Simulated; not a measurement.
**ZrO2: energy along a strain**

ZrO2, Fm-3m, a = 5.064 Å. This isn't the usual stable structure of the compound. The program: PBEsol, PAW, 420 eV, Γ-centred 8×8×8 mesh on 3 atoms, Gaussian smearing 0.05 eV; no spin polarisation. Cell vectors (Å): 0.000 2.532 2.532; 2.532 0.000 2.532; 2.532 2.532 0.000. The cell is strained by x per cent times the pattern (0 0 1 0 0 0) in the order xx yy zz yz xz xy (engineering shears), with fractional coordinates held. y is the free energy over the start, V0 = 10.823 Å³/atom.

```
x (%) y (meV/atom)
-2.00             ?
-1.50          4.20
-1.00          1.84
-0.50          0.43
 0.00          0.00
 0.50          0.48
 1.00          1.84
 1.50          4.08
 1.75          5.54
 2.00          7.22
```

Problem. Fit y = c2 x² + c3 x³ to the other rows, get the stiffness along the pattern, and predict the missing energy.

Solution. Least squares on the rows shown. y = 1.839 x² − 0.01683 x³. The clamped-ion stiffness p·C·p = 2 × 18.39 eV × 160.2 / 10.823 Å³ = 544 GPa, which is C33 in these axes (C11 of the cubic crystal). At x = -2.00 the fit asked for gives 7.49 meV/atom. The run gave 7.57 meV/atom, so the fit is 0.08 meV/atom too low, a small miss on the scale of the series.

Time and hardware: 10 of the runs behind this (PBEsol single point; inputs of 3 atoms) took 1.1 to 2.5 s of wall time each (median 1.9 s), on one thread (processor not recorded). The program was a development build.
